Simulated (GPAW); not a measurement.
# SnS2 (Berndtite-2T) (P-3m1) in GPAW: a series of runs

Aim: see how the results for SnS2 (Berndtite-2T) move with the level of theory and the settings. Levels: SCAN+D3, LDA. Tasks: band structure, eps q.

Program: GPAW 26.7.0. These are calculated values, not measurements. Logs are shortened: lines on timing, memory, paths and dates and some standing lists are left out, and cuts for length are marked. The log counts tension as positive stress, the text compression.

### Step 1. The crystal as given

Symmetry: P-3m1, No. 164, trigonal system. Conventional cell: a = 3.639 Å, b = 3.639 Å, c = 5.868 Å, α = 90.00°, β = 90.00°, γ = 120.00°. Sn (site symmetry -3m) has 6 S at 2.56 Å as nearest neighbours. Around S (site symmetry 3m) lie 3 Sn at 2.56 Å.

### Step 2. Band structure, SCAN+D3

The input, run.py:

```python
from ase.calculators.mixing import SumCalculator
from ase.dft.bandgap import bandgap
from ase.io import write
from ase.spacegroup import crystal
from ase.units import Bohr
from dftd3.ase import DFTD3
from gpaw import GPAW
from gpaw.elf import elf_from_dft_calculation

# Sn 1a
# S 2d
atoms = crystal(['Sn', 'S'],
                basis=[[0.0, 0.0, 0.0],
                       [0.6666666667, 0.3333333333, 0.75]],
                spacegroup=164, setting=1,  # P-3m1
                cellpar=[3.639, 3.639, 5.868, 90.0, 90.0, 120.0],
                primitive_cell=True)

calc = GPAW(mode='fd',
            h=0.14,
            xc='MGGA_X_SCAN+MGGA_C_SCAN',
            kpts={'size': (4, 4, 3), 'gamma': True},
            occupations={'name': 'fermi-dirac', 'width': 0.05},
            nbands=24,
            convergence={'density': 1e-05, 'energy': 1e-05},
            maxiter=150,
            txt='gpaw.txt')
atoms.calc = SumCalculator([calc, DFTD3(method='scan', damping='d3zero')])
energy = atoms.get_potential_energy()
forces = atoms.get_forces()
calc.write('gs.gpw')
write('result.traj', atoms)
print(f'Energy: {energy:.6f} eV')
print('Forces (eV/A):')
print(forces.round(4))
print('Fermi level:', round(calc.get_fermi_level(), 4), 'eV')
print(f'Gap: {bandgap(calc)[0]:.4f} eV, direct: {bandgap(calc, direct=True)[0]:.4f} eV')

# fields on the real-space grid
write('density.cube', atoms, data=calc.get_pseudo_density() * Bohr**3)
write('potential.cube', atoms, data=calc.get_electrostatic_potential())
write('elf.cube', atoms, data=elf_from_dft_calculation(calc).data)

path = atoms.cell.bandpath('GMKGALHA,LM,KH', npoints=60, eps=1e-4)
bs_calc = calc.fixed_density(kpts=path, symmetry='off', nbands=38,
                             convergence={'bands': 'CBM+6.0', 'eigenstates': 1e-6}, txt='bands.txt')
bs = bs_calc.band_structure()
bs.write('bs.json')
print(f'Gap on the path: {bandgap(bs_calc)[0]:.4f} eV')
```

Potentials or basis: GPAW PAW data sets (gpaw-data 1.2.1), fd.

Launch:

```sh
OMP_NUM_THREADS=1 python run.py
```

gpaw.txt:

```text
__  _  _
 | _ |_)|_||  |
 |__||  | ||/\| - 26.7.0

Input parameters:
  mode=FD(),
  convergence={'density': 1e-05, 'energy': 1e-05},
  h=0.14,
  kpts=MonkhorstPack(size=(4, 4, 3), gamma=True),
  maxiter=150,
  nbands=24,
  occupations=Occupations(name='fermi-dirac', width=0.05),
  xc=XC(name='MGGA_X_SCAN+MGGA_C_SCAN')

Diagonalizing LCAO Hamiltonian
Converting LCAO to fd mode

            S

         S

       Sn

Atoms  # Å, Bohr magnetons
|   | symbol |         x |        y |        z |    initial magnetic moments |
|---|--------|-----------|----------|----------|-----------------------------|
| 0 |     Sn |  0.000000 | 0.000000 | 0.000000 | ( 0.0000,  0.0000,  0.0000) |
| 1 |      S |  1.819500 | 1.050489 | 4.401000 | ( 0.0000,  0.0000,  0.0000) |
| 2 |      S | -0.000000 | 2.100978 | 1.467000 | ( 0.0000,  0.0000,  0.0000) |

Unit cell  # Å
| periodic |         x |        y |        z |  lengths |     angles |
|----------|-----------|----------|----------|----------|------------|
|      yes |  3.639000 | 0.000000 | 0.000000 | 3.639000 |  90.000000 |
|      yes | -1.819500 | 3.151466 | 0.000000 | 3.639000 |  90.000000 |
|      yes |  0.000000 | 0.000000 | 5.868000 | 5.868000 | 120.000000 |

Number of symmetries: 12
Symmetry operations  # r_c * U_cc + t_c -> r_c
|    | kind |            matrix            |
|----|------|------------------------------|
|  0 |  σ   |  1, 1, 0,  0,-1, 0,  0, 0, 1 |
|  1 |  S6  |  1, 1, 0, -1, 0, 0,  0, 0,-1 |
|  2 |  E   |  1, 0, 0,  0, 1, 0,  0, 0, 1 |
|  3 |  C2  |  1, 0, 0, -1,-1, 0,  0, 0,-1 |
|  4 |  C2  |  0, 1, 0,  1, 0, 0,  0, 0,-1 |
|  5 |  C3  |  0, 1, 0, -1,-1, 0,  0, 0, 1 |
|  6 |  S6  |  0,-1, 0,  1, 1, 0,  0, 0,-1 |
|  7 |  σ   |  0,-1, 0, -1, 0, 0,  0, 0, 1 |
|  8 |  σ   | -1, 0, 0,  1, 1, 0,  0, 0, 1 |
|  9 |  i   | -1, 0, 0,  0,-1, 0,  0, 0,-1 |
| 10 |  C3  | -1,-1, 0,  1, 0, 0,  0, 0, 1 |
| 11 |  C2  | -1,-1, 0,  0, 1, 0,  0, 0,-1 |

BZ-sampling:
  Number of BZ points: 48
  Number of IBZ points: 9

  Monkhorst-Pack size: [4, 4, 3]
  Monkhorst-Pack shift: [0.125, 0.125, 0.0]

K-points  # in reciprocal-cell coordinates
|   |                                coordinates |     weight |
|---|--------------------------------------------|------------|
| 0 | (  0.00000000,   0.00000000,   0.00000000) | 0.02083333 |
| 1 | (  0.00000000,   0.00000000,   0.33333333) | 0.04166667 |
| 2 | (  0.25000000,   0.00000000,  -0.33333333) | 0.12500000 |
| 3 | (  0.25000000,   0.00000000,   0.00000000) | 0.12500000 |
| 4 | (  0.25000000,   0.00000000,   0.33333333) | 0.12500000 |
| 5 | (  0.50000000,   0.25000000,   0.00000000) | 0.12500000 |
| 6 | (  0.50000000,   0.25000000,   0.33333333) | 0.25000000 |
| 7 | (  0.50000000,   0.50000000,   0.00000000) | 0.06250000 |
| 8 | (  0.50000000,   0.50000000,   0.33333333) | 0.12500000 |

Uniform wave function grid shape: (np.int64(24), np.int64(24), np.int64(40))
Spin-components: 1 (collinear spins)
Bands:           24
Projectors:      16
Spin-degeneracy: 2
Datatype:        complex128

Density:
  Valence electrons: 26.0
  Components: 1
  Grid points: [24 24 40]
  Charge: 0.0  # |e|

Potential:
  Grid points: [24 24 40]

species:
  Sn:
    name:    Tin
    Z:       50.0
    valence: 14
    core:    36
    charge:  0.0  # [|e|]
    compensation charges:
      type: gauss
      rc: 0.38  # [Å]
      lmax: 2
    cutoffs:
      filter: 2.23  # [Å]
      core: 2.35  # [Å]
    projectors
    | kind |    occ | energy [eV] | rcut [Å] |
    |------|--------|-------------|----------|
    |   5s |  2.000 |     -10.538 |    1.201 |
    |   5p |  2.000 |      -3.696 |    1.270 |
    |   4d | 10.000 |     -25.845 |    1.185 |
    |    s |        |      16.674 |    1.201 |
    |    p |        |      23.515 |    1.270 |
    |    d |        |       1.367 |    1.185 |

    Using partial waves for Sn as LCAO basis

  S:
    name:    Sulfur
    Z:       16.0
    valence: 6
    core:    10
    charge:  0.0  # [|e|]
    compensation charges:
      type: gauss
      rc: 0.24  # [Å]
      lmax: 2
    cutoffs:
      filter: 1.77  # [Å]
      core: 1.66  # [Å]
    projectors
    | kind |    occ | energy [eV] | rcut [Å] |
    |------|--------|-------------|----------|
    |   3s |  2.000 |     -17.254 |    0.974 |
    |   3p |  4.000 |      -7.008 |    0.979 |
    |    s |        |       9.957 |    0.974 |
    |    p |        |      20.203 |    0.979 |
    |    d |        |       0.000 |    0.900 |

    Using partial waves for S as LCAO basis

Reference energy: -189725.933102  # eV

eigensolver:
  PPCG
  Converge bands: occupied
  niter=2

density mixing:
  MSR1-Mixer
  Pratt-step length: 0.05
  Maximum mixing coefficient: 0.75
  Old densities: 10
  SVD Regularization: 0.005
  Good broyden scale: 1.0
  Trust region scale: 1.0
  Backstep threshold: 4.0
  History deletion threshold: 6.0
  Fourier metric: weight=20.0, sigma=0.015

occupation numbers:
  Fermi-Dirac:
    width: 0.0500  # eV

FastPoissonSolver using
    Stencil: 8*3+1=25 point O(h^6) finite-difference Laplacian
    FFT axes: [np.int64(0), np.int64(1), np.int64(2)]
    FST axes: []

xc functional:
  name: MGGA_X_SCAN+MGGA_C_SCAN with 2 nearest neighbor stencil
interpolation: tri-quintic # 5. degree polynomial

convergence criteria:
- Maximum integral of absolute [dens]ity change: 1e-05 electrons / valence electron
- Maximum [total energy] change in last 3 cyles: 1e-05 eV / valence electron
- Maximum integral of absolute [eigenst]ate change: 4e-08 eV^2 / valence electron
maximum number of iterations: 150

SCF iterations
|iter     | |      energy | eigst |  dens |
|---------|-|-------------|-------|-------|
|iter:   1| |  -54.960184 | +0.76 |       |
|iter:   2| |  -50.598937 | -0.17 | -1.16 |
|iter:   3| |  -50.577649 | -0.41 | -1.19 |
|iter:   4| |  -50.548869 | -1.15 | -1.44 |
|iter:   5| |  -50.542772 | -1.17 | -1.66 |
|iter:   6| |  -50.555075 | -2.04 | -2.16 |
|iter:   7| |  -50.555518 | -2.68 | -2.70 |
|iter:   8| |  -50.555633 | -3.72 | -3.22 |
|iter:   9| |  -50.555640c| -4.58 | -4.14 |
|iter:  10| |  -50.555643c| -5.38 | -4.45 |
|iter:  11| |  -50.555643c| -6.11 | -4.96 |
|iter:  12| |  -50.555643c| -6.93 | -5.53c|
|iter:  13| |  -50.555643c| -7.56c| -5.93c|

Converged in 13 steps
Energy contributions relative to reference atoms: (reference = -189725.933102)

Energy contributions:
  Kinetic:          21.891878
  Coulomb:         -19.086818
  Zero:             -0.035878
  External:          0.000000
  Xc:              -53.324825
  Entropy:          -0.000000
  Spinorbit:         0.000000
  ----------------------------
  Free energy:     -50.555643
  Extrapolated:    -50.555643

dipole moment: (-6.007966, -10.406102, -19.376062)  # |e|*Ang

Fermi level: 5.337
Eigenvalues  # (at kpt = [0.000, 0.000, 0.000])
| band index |      eig [eV] | occ [0-2] |
|------------|---------------|-----------|
|          0 |       -17.069 |     2.000 |
|        ... |               |           |
|          5 |        -9.971 |     2.000 |
|          6 |        -7.842 |     2.000 |
|          7 |        -1.254 |     2.000 |
|          8 |         3.808 |     2.000 |
|          9 |         3.809 |     2.000 |
|         10 |         4.117 |     2.000 |
[... 8 lines left out ...]
|         19 |        14.592 |     0.000 |
|         20 |        15.918 |     0.000 |
|        ... |               |           |
|         23 |        17.147 |     0.000 |

Gap: 1.708 eV
Transition (v -> c):
  (s=0, k=0, n=12, [0.00, 0.00, 0.00]) -> (s=0, k=8, n=13, [0.50, 0.50, 0.33])
Direct/indirect transitions are different
Direct gap: 2.302 eV
Transition at: (s=0, k=8, n=12, [0.50, 0.50, 0.33])

Forces  # eV/Ang
|        x |        y |        z |
|----------|----------|----------|
|  0.00000 |  0.00000 |  0.00000 |  # Sn   0
|  0.00000 |  0.00000 |  0.09621 |  # S    1
| -0.00000 | -0.00000 | -0.09621 |  # S    2

# Writing to gs.gpw (mode='')
```

It took 13 min on 1 thread of Arm Neoverse V1, shared host; peak memory 1.6 GiB.

Results:

| Item | Value |
| --- | --- |
| Free energy | -50.7733 eV |
| Largest force | 0.098 eV/Å |
| Band gap on the k mesh | 1.71 eV, indirect (least direct gap 2.30 eV) |
| Band gap along the path | 1.70 eV, indirect (least direct gap 2.24 eV) |
| Dispersion energy per atom | -0.073 eV |

Forces in eV/Å, atoms in the order of the input:
```
Sn   0.000  0.000  0.000
S    0.000  0.000  0.098
S    0.000  0.000 -0.098
```

Levels at the corners of the path, in eV from the valence-band top:
| point | band 11 | band 12 | band 13 | band 14 | band 15 | band 16 |
| --- | --- | --- | --- | --- | --- | --- |
| Γ | -0.41 | -0.41 | -0.01 | 2.36 | 4.12 | 5.81 |
| M | -2.70 | -1.07 | -0.33 | 1.98 | 4.93 | 6.35 |
| K | -3.37 | -1.47 | -1.47 | 2.29 | 7.51 | 7.51 |
| Γ | -0.41 | -0.41 | -0.01 | 2.36 | 4.12 | 5.81 |
| A | -0.81 | -0.27 | -0.27 | 3.51 | 4.21 | 5.54 |
| L | -1.87 | -0.77 | -0.69 | 1.77 | 5.12 | 5.94 |
| H | -3.76 | -0.38 | -0.38 | 3.38 | 5.82 | 5.82 |
| A | -0.81 | -0.27 | -0.27 | 3.51 | 4.21 | 5.54 |
| L | -1.87 | -0.77 | -0.69 | 1.77 | 5.12 | 5.94 |
| M | -2.70 | -1.07 | -0.33 | 1.98 | 4.93 | 6.35 |
| K | -3.37 | -1.47 | -1.47 | 2.29 | 7.51 | 7.51 |
| H | -3.76 | -0.38 | -0.38 | 3.38 | 5.82 | 5.82 |

Caveat: the k mesh is coarse (spacing up to 0.50 Å⁻¹), so the values aren't converged; the real-space grid adds noise to forces; the PAW data sets were made with another functional, which shifts forces and pressure a little; spin-orbit coupling is left out, which moves the levels of the heavy elements.

[end of part 1 of 2]
